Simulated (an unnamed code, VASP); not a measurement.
MgTe: VASP beside the unnamed code

The input INCAR:

```
SYSTEM = MgTe
PREC     = Accurate       ! precision mode
ENCUT    = 520            ! plane-wave cutoff, eV
EDIFF    = 1E-6           ! SCF threshold, eV
ISMEAR   = 0              ! smearing method
SIGMA    = 0.02           ! smearing width, eV
LREAL    = .FALSE.        ! projectors in reciprocal space
LASPH    = .TRUE.         ! aspherical terms in the spheres
NELM     = 100            ! most SCF steps
ALGO     = Normal         ! electronic algorithm
ISIF     = 2              ! what is computed and relaxed
LWAVE    = .FALSE.        ! write WAVECAR
LCHARG   = .FALSE.        ! write CHGCAR
GGA      = PE             ! functional
NBANDS   = 16             ! bands
```

KPOINTS

```
regular mesh
0
G
  9 9 4
  0 0 0
```

File POSCAR:

```
MgTe
1.0
    4.0591660500      0.0000000000      0.0000000000
   -2.0295830250      3.5153409174      0.0000000000
    0.0000000000      0.0000000000      6.8153807988
Mg Te
2 2
Direct
    0.0000000000      0.0000000000      0.5000000000
    0.0000000000      0.0000000000      0.0000000000
    0.3333333300      0.6666666700      0.2500000000
    0.6666666700      0.3333333300      0.7500000000
```

Input for the unnamed code:

```yaml
crystal:
  lattice:
    - [4.05916605, 0.0, 0.0]
    - [-2.029583025, 3.5153409174, 0.0]
    - [0.0, 0.0, 6.8153807988]
  atoms:
    - { symbol: Mg, position: [0.0, 0.0, 0.5] }
    - { symbol: Mg, position: [0.0, 0.0, 0.0] }
    - { symbol: Te, position: [0.33333333, 0.66666667, 0.25] }
    - { symbol: Te, position: [0.66666667, 0.33333333, 0.75] }
basis:
  ecutwfc: 420
kpoints:
  mp_grid: { grid: [9, 9, 4] }
hamiltonian:
  xc: pbe
scf:
  occupations: { method: gaussian, width: 0.02 }
output:
  forces: true
  stress: true
  eigenvalues: true
```

Alike in both runs: task single point; functional PBE; k mesh 9 × 9 × 4; occupations gaussian, width 0.02 eV; no spin polarisation.

```csv
,VASP,unnamed code
version,VASP 6.6.1,unnamed code
potentials or method,"VASP PAW PBE potentials, release 64 (Mg, Te)","scalar-relativistic, plane waves, PAW"
plane-wave cutoff (eV),520,420
valence electrons in the cell,16,52
```

The unnamed code gave:

```
gap on the k mesh at the Fermi level (eV)       : 0.83
least direct gap on the mesh (eV)               : 2.50
pressure (GPa)                                  : 5.2
largest component of the traceless stress (GPa) : 1.43
```

Task: Estimate VASP's values.

Result: gap on the k mesh at the Fermi level (eV): 0.80; least direct gap on the mesh (eV): 2.49; pressure (GPa): 5.2; largest component of the traceless stress (GPa): 1.46.

The two sets of potentials don't hold the same shells in valence.

Caveats: spin-orbit coupling is left out, which moves the levels of the heavy elements; an odd mesh through Γ misses points on the zone boundary, where band edges often lie.

How long it took:

|  | VASP | unnamed code |
| --- | --- | --- |
| wall time | not given | 11 s |
| run on | 1 core | 1 thread |
| processor | Intel Xeon 6975P-C (Granite Rapids) | not recorded |
| launch command | `mpirun -np 1 vasp_std > vasp.out` | `dft run input.yaml --threads 1 --pin off --max-ram 1331MiB --backend cpu --events-out ev --progress --plain --runs-dir out` |

Each run was timed once on a shared host, so it is rough. A run may also have computed things that aren't shown. The unnamed code was a development build. These times show the scale of the cost.
